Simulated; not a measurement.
# LuRu3B2 (LuB2Ru3-type): zero-pressure volume and bulk modulus with PBEsol + D3(BJ)

Aim: take the cell of LuRu3B2 (LuB2Ru3-type) to zero pressure with PBEsol + D3(BJ), then fit an equation of state.

Method: DFT PBEsol + D3(BJ), scalar-relativistic, plane waves, PAW.

**1. The starting structure**

Symmetry: P6/mmm, No. 191, hexagonal system. The conventional cell has a = 5.447 Å, b = 5.447 Å, c = 3.008 Å, α = 90.00°, β = 90.00°, γ = 120.00°. Lu (site symmetry 6/mmm) has 2 Lu at 3.01 Å and 12 Ru at 3.11 Å and 6 B at 3.14 Å as nearest neighbours. Around B (site symmetry -6m2) lie 6 Ru at 2.18 Å and 3 Lu at 3.14 Å. Ru (site symmetry mmm) has 4 B at 2.18 Å as nearest neighbours.

As a file:

```xyz
6
Lattice="5.4465 0.0000 0.0000 -2.7233 4.7168 0.0000 0.0000 0.0000 3.0077" Properties=species:S:1:pos:R:3 pbc="T T T"
Lu    0.0000    0.0000    0.0000
B     0.0000    3.1446    0.0000
B     2.7233    1.5723    0.0000
Ru    2.7233    0.0000    1.5038
Ru    1.3616    2.3584    1.5038
Ru   -1.3616    2.3584    1.5038
```

An earlier run on this cell at PBE gave 3.02 GPa at 12.878 Å³/atom (6×6×8 mesh), metallic. The cell is compressed at this level.

**2. At the given cell**

File input.yaml:

```yaml
crystal:
  lattice:
    - [5.4465315905, 0.0, 0.0]
    - [-2.7232657952, 4.7168347199, 0.0]
    - [0.0, 0.0, 3.0076617006]
  atoms:
    - { symbol: Lu, position: [0.0, 0.0, 0.0] }
    - { symbol: B, position: [0.3333333333, 0.6666666667, 0.0] }
    - { symbol: B, position: [0.6666666667, 0.3333333333, 0.0] }
    - { symbol: Ru, position: [0.5, 0.0, 0.5] }
    - { symbol: Ru, position: [0.5, 0.5, 0.5] }
    - { symbol: Ru, position: [0.0, 0.5, 0.5] }
basis:
  ecutwfc: 420
  ecutrho_ratio: 4
kpoints:
  mp_grid: { grid: [6, 6, 8] }
hamiltonian:
  xc: pbesol
  dispersion: d3bj
scf:
  occupations: { method: gaussian, width: 0.05 }
output:
  forces: true
  stress: true
  eigenvalues: true
relax:
  f_tol: 0.02
  max_steps: 40
  cell: { stress_tol: 0.2, fix: [volume] }
```

Launch:

```bash
dft run input.yaml --threads 8 --pin off --max-ram 12288MiB --backend cpu --events-out ev --progress --plain --runs-dir out
```

What it wrote, cut to the lines that bear on the results:

```text
Warning: RAYON_NUM_THREADS=8 ignored (pool sized by the plan → 8); use --threads N
[...]
Pseudopotentials: kind: paw
Pseudopotential: Lu, paw, valence charge 25, recommended cutoff 420 eV (normal), Lu.paw
Pseudopotential: B, paw, valence charge 3, recommended cutoff 420 eV (normal), B.paw
Pseudopotential: Ru, paw, valence charge 16, recommended cutoff 420 eV (normal), Ru.paw
Functional definition: PBEsol
[...]
Crystal: 6 atoms, lattice volume = 77.268 Å³
Basis set: ecut = 420 eV, 1517 PW (Γ), exchange–correlation on 80×80×48 points (8 copies of the dense FFT grid, shifted against one another)
Bands: 48, of which v1, the nominal top of the filled ones, is band 40 counted from 1 (39 counted from 0)
Symmetry: 24 space group operations
Space group: P6/mmm (ITA 191), of the structure as read, at distance tolerance 4.3e-5 Å
k-points: 35 of 288
[...]
SCF iter   1: F=—  HF=-32371.708008 eV  |F-HF|=—  |Δ(HF+E_count)|=         —  Δρ=8.61e-3  dr2=8.56e-2  ethr=1.77e-3  ⟨swp⟩=6.1  Hψ=6991  notcnv=0  defer=6
[...]
relax step   1: F+E_penalty+E_count = -32371.68784192 eV  Δ(F+E_penalty+E_count) = +0.000e0 eV  max|allowed force component| = 4.472e-17 eV/Å  Δτ_max = 0.0000 Å  P = -9.406 GPa  Ω = 77.268 Å³  fix = [volume]  reactions: volume -9.406 GPa  (8 SCF iters, dr2 threshold 1.00e-7 eV, accepted)
[...]
SCF converged after 6 iterations
Free energy (F): -32371.687842 eV
[...]
E sigma→0 (E₀):  -32371.685215 eV
Entropy (-TS):   -0.005254 eV (-0.876 meV/atom)
Fermi energy:    18.983027 eV
[...]
--- Forces (eV/Å), atoms counted from 1 ---
  atom   1  Lu    -0.00000000    -0.00000000     0.00000000
  atom   2  B     -0.00000000     0.00000000     0.00000000
  atom   3  B      0.00000000    -0.00000000     0.00000000
  atom   4  Ru     0.00000000    -0.00000000     0.00000000
  atom   5  Ru     0.00000000    -0.00000000     0.00000000
  atom   6  Ru    -0.00000000     0.00000000     0.00000000
[...]
--- Stress (GPa, compression-positive) ---
       -9.415065      -0.000000       0.000000
       -0.000000      -9.415065       0.000000
        0.000000       0.000000      -9.385753
  P = ⅓ Tr σ = -9.4053 GPa (-94.053 kbar)
--- Band table (eV; the first three rows and the last of 35) ---
[...]
--- Relaxed structure (1 steps of the walk, 1 accepted, 1 SCFs on fresh bases) ---
  F+E_penalty+E_count = -32371.68784192 eV   max|allowed force component| = 3.932e-17 eV/Å   (the final SCF, on the basis selected at the relaxed cell)
  cell:  # Å, volume = 77.2680 Å³
    - [5.446531590507238, -2.8867469160292312e-11, 0.0]
    - [-2.723265795228619, 4.7168347199081655, 0.0]
    - [0.0, 0.0, 3.0076617006]
  atoms:
    - { symbol: Lu, position: [0.0, 0.0, 0.0] }
    - { symbol: B, position: [0.3333333333333333, 0.6666666666666666, 0.0] }
    - { symbol: B, position: [0.6666666666666667, 0.3333333333333333, 0.0] }
    - { symbol: Ru, position: [0.5, 0.0, 0.49999999999999994] }
    - { symbol: Ru, position: [0.5, 0.49999999999999994, 0.49999999999999994] }
    - { symbol: Ru, position: [2.7755575615628914e-17, 0.5, 0.49999999999999994] }
```

It took 3 s on 8 threads of Arm Neoverse V2, shared host; peak memory 0.57 GiB.

Step by step:

```
step  energy from step 1 (meV/atom)  largest force component (eV/Å)  pressure (GPa)  volume (Å³/atom)
   1                            0.0                           0.000           -9.41            12.878
   2                            0.0                           0.000           -9.41            12.878
```

Step 1 is the start. Step 2 repeats the geometry before it on a plane-wave basis chosen anew for the final cell, which leaves the energy as it was.

This gives: volume 12.878 Å³/atom, pressure -9.41 GPa, a metal on this mesh.

**3. Stepping to 12.071 Å³/atom**

Changes to input.yaml since step 2:

```diff
@@ -2,5 +2,5 @@
   lattice:
-    - [5.4465315905, 0.0, 0.0]
-    - [-2.7232657952, 4.7168347199, 0.0]
-    - [0.0, 0.0, 3.0076617006]
+    - [5.3302297533, 0.0, 0.0]
+    - [-2.6651148766, 4.6161143744, 0.0]
+    - [0.0, 0.0, 2.9434379693]
   atoms:
@@ -27,4 +27,4 @@
 relax:
-  f_tol: 0.02
+  f_tol: 0.04
   max_steps: 40
-  cell: { stress_tol: 0.2, fix: [volume] }
+  cell: { stress_tol: 0.4, fix: [volume] }
```

Launch:

```bash
dft run input.yaml --threads 8 --pin off --max-ram 12288MiB --backend cpu --events-out ev --progress --plain --runs-dir out
```

What it wrote, cut to the lines that bear on the results:

```text
Warning: RAYON_NUM_THREADS=8 ignored (pool sized by the plan → 8); use --threads N
[...]
[... 5 set-up lines as earlier in the session ...]
[...]
Crystal: 6 atoms, lattice volume = 72.423 Å³
Basis set: ecut = 420 eV, 1431 PW (Γ), exchange–correlation on 72×72×40 points (8 copies of the dense FFT grid, shifted against one another)
Bands: 48, of which v1, the nominal top of the filled ones, is band 40 counted from 1 (39 counted from 0)
[... 1 set-up line as earlier in the session ...]
Space group: P6/mmm (ITA 191), of the structure as read, at distance tolerance 4.2e-5 Å
k-points: 35 of 288
[...]
--- Stress (GPa, compression-positive) ---
        6.853485       0.000000       0.000000
       -0.000000       6.853485       0.000000
        0.000000       0.000000       7.192534
  P = ⅓ Tr σ = 6.9665 GPa (69.665 kbar)
--- Band table (eV; the first three rows and the last of 35) ---
[...]
--- Relaxed structure (1 steps of the walk, 1 accepted, 1 SCFs on fresh bases) ---
  F+E_penalty+E_count = -32371.73926690 eV   max|allowed force component| = 9.252e-17 eV/Å   (the final SCF, on the basis selected at the relaxed cell)
  cell:  # Å, volume = 72.4231 Å³
    - [5.330229753319942, -2.8867584733791715e-11, 0.0]
    - [-2.665114876634971, 4.616114374397164, 0.0]
    - [0.0, 0.0, 2.9434379693]
  atoms:
    - { symbol: Lu, position: [0.0, 0.0, 0.0] }
    - { symbol: B, position: [0.3333333333333333, 0.6666666666666666, 0.0] }
    - { symbol: B, position: [0.6666666666666666, 0.33333333333333326, 0.0] }
    - { symbol: Ru, position: [0.5, 4.0389678347315804e-28, 0.5] }
    - { symbol: Ru, position: [0.4999999999999999, 0.4999999999999999, 0.5] }
    - { symbol: Ru, position: [0.0, 0.4999999999999999, 0.5] }
```

Wall time 2.8 s (8 threads of Arm Neoverse V2, shared host); peak memory 0.56 GiB.

The steps of the relaxation:

```
step  energy from step 1 (meV/atom)  largest force component (eV/Å)  pressure (GPa)  volume (Å³/atom)
   1                            0.0                           0.000            6.97            12.071
   2                            0.0                           0.000            6.97            12.071
```

Step 1 is the start. Step 2 repeats the geometry before it on a plane-wave basis chosen anew for the final cell, which leaves the energy as it was. The run keeps the 24 symmetry operations that it found, so it can't reach a distortion that breaks them.

Read off: volume 12.071 Å³/atom, pressure 6.97 GPa, no gap.

**4. Stepping to 12.380 Å³/atom**

Changes to input.yaml since step 3:

```diff
@@ -2,5 +2,5 @@
   lattice:
-    - [5.3302297533, 0.0, 0.0]
-    - [-2.6651148766, 4.6161143744, 0.0]
-    - [0.0, 0.0, 2.9434379693]
+    - [5.3753506844, 0.0, 0.0]
+    - [-2.6876753422, 4.6551902469, 0.0]
+    - [0.0, 0.0, 2.9683544678]
   atoms:
@@ -27,4 +27,4 @@
 relax:
-  f_tol: 0.04
+  f_tol: 0.01
   max_steps: 40
-  cell: { stress_tol: 0.4, fix: [volume] }
+  cell: { stress_tol: 0.1, fix: [volume] }
```

Launch:

```bash
dft run input.yaml --threads 8 --pin off --max-ram 12288MiB --backend cpu --events-out ev --progress --plain --runs-dir out
```

What it wrote, cut to the lines that bear on the results:

```text
Warning: RAYON_NUM_THREADS=8 ignored (pool sized by the plan → 8); use --threads N
[...]
[... 5 set-up lines as earlier in the session ...]
[...]
Crystal: 6 atoms, lattice volume = 74.278 Å³
Basis set: ecut = 420 eV, 1455 PW (Γ), exchange–correlation on 72×72×40 points (8 copies of the dense FFT grid, shifted against one another)
Bands: 48, of which v1, the nominal top of the filled ones, is band 40 counted from 1 (39 counted from 0)
[... 2 set-up lines as earlier in the session ...]
k-points: 35 of 288
[...]
        0.038374      -0.000000      -0.000000
       -0.000000       0.038374      -0.000000
       -0.000000      -0.000000      -0.060209
  P = ⅓ Tr σ = 0.0055 GPa (0.055 kbar)
--- Band table (eV; the first three rows and the last of 35) ---
[...]
--- Relaxed structure (2 steps of the walk, 2 accepted, 1 SCFs on fresh bases) ---
  F+E_penalty+E_count = -32371.77871824 eV   max|allowed force component| = 3.547e-17 eV/Å   (the final SCF, on the basis selected at the relaxed cell)
  cell:  # Å, volume = 74.2780 Å³
    - [5.373646367151188, 0.0, 0.0]
    - [-2.686823183575594, 4.65371426490689, 0.0]
    - [0.0, 0.0, 2.970237665751383]
  atoms:
    - { symbol: Lu, position: [4.2790333883268416e-36, 5.027807111683663e-37, 0.0] }
    - { symbol: B, position: [0.33333333333333326, 0.6666666666666666, 0.0] }
    - { symbol: B, position: [0.6666666666666666, 0.33333333333333326, 0.0] }
    - { symbol: Ru, position: [0.49999999999999994, -1.2210388699803183e-36, 0.5] }
    - { symbol: Ru, position: [0.49999999999999994, 0.49999999999999994, 0.5] }
    - { symbol: Ru, position: [0.0, 0.49999999999999994, 0.5] }
```

Run time: 3.9 s. Hardware: 8 threads of Arm Neoverse V2, shared host; peak memory 0.57 GiB.

Relaxation path:

```
step  energy from step 1 (meV/atom)  largest force component (eV/Å)  pressure (GPa)  volume (Å³/atom)
   1                            0.0                           0.000            0.01            12.380
   2                            0.0                           0.000            0.01            12.380
   3                            0.0                           0.000            0.01            12.380
```

Step 1 is the start. Step 3 repeats the geometry before it on a plane-wave basis chosen anew for the final cell, which leaves the energy as it was. The run keeps the 24 symmetry operations that it found, so it can't reach a distortion that breaks them.

Read off: volume 12.380 Å³/atom, pressure 0.01 GPa, no gap.

**5. Volume × 0.98 of the new zero**

Changes to input.yaml since step 4:

```diff
@@ -2,5 +2,5 @@
   lattice:
-    - [5.3753506844, 0.0, 0.0]
-    - [-2.6876753422, 4.6551902469, 0.0]
-    - [0.0, 0.0, 2.9683544678]
+    - [5.3375805397, 0.0, 0.0]
+    - [-2.6687902699, 4.6224803422, 0.0]
+    - [0.0, 0.0, 2.9503025841]
   atoms:
```

Launch:

```bash
dft run input.yaml --threads 8 --pin off --max-ram 12288MiB --backend cpu --events-out ev --progress --plain --runs-dir out
```

What it wrote, cut to the lines that bear on the results:

```text
Warning: RAYON_NUM_THREADS=8 ignored (pool sized by the plan → 8); use --threads N
[...]
[... 5 set-up lines as earlier in the session ...]
[...]
Crystal: 6 atoms, lattice volume = 72.792 Å³
Basis set: ecut = 420 eV, 1431 PW (Γ), exchange–correlation on 72×72×40 points (8 copies of the dense FFT grid, shifted against one another)
Bands: 48, of which v1, the nominal top of the filled ones, is band 40 counted from 1 (39 counted from 0)
[... 2 set-up lines as earlier in the session ...]
k-points: 35 of 288
[...]
        5.504959       0.000000       0.000000
        0.000000       5.504959       0.000000
        0.000000       0.000000       5.498440
  P = ⅓ Tr σ = 5.5028 GPa (55.028 kbar)
--- Band table (eV; the first three rows and the last of 35) ---
[...]
--- Relaxed structure (1 steps of the walk, 1 accepted, 1 SCFs on fresh bases) ---
  F+E_penalty+E_count = -32371.75366330 eV   max|allowed force component| = 2.698e-17 eV/Å   (the final SCF, on the basis selected at the relaxed cell)
  cell:  # Å, volume = 72.7924 Å³
    - [5.337580539742923, 2.8867602650395315e-11, 0.0]
    - [-2.6687902698964616, 4.6224803421483935, 0.0]
    - [0.0, 0.0, 2.9503025841]
  atoms:
    - { symbol: Lu, position: [0.0, 0.0, 0.0] }
    - { symbol: B, position: [0.3333333333333333, 0.6666666666666666, 0.0] }
    - { symbol: B, position: [0.6666666666666666, 0.33333333333333326, 0.0] }
    - { symbol: Ru, position: [0.49999999999999994, 0.0, 0.4999999999999999] }
    - { symbol: Ru, position: [0.5, 0.49999999999999994, 0.4999999999999999] }
    - { symbol: Ru, position: [0.0, 0.4999999999999999, 0.4999999999999999] }
```

It took 3 s on 8 threads of Arm Neoverse V2, shared host; peak memory 0.56 GiB.

Step by step:

```
step  energy from step 1 (meV/atom)  largest force component (eV/Å)  pressure (GPa)  volume (Å³/atom)
   1                            0.0                           0.000            5.50            12.132
   2                            0.0                           0.000            5.50            12.132
```

Step 1 is the start. Step 2 repeats the geometry before it on a plane-wave basis chosen anew for the final cell, which leaves the energy as it was.

This gives: volume 12.132 Å³/atom, pressure 5.50 GPa, no gap.

(Part 1 of 2 ends here.)
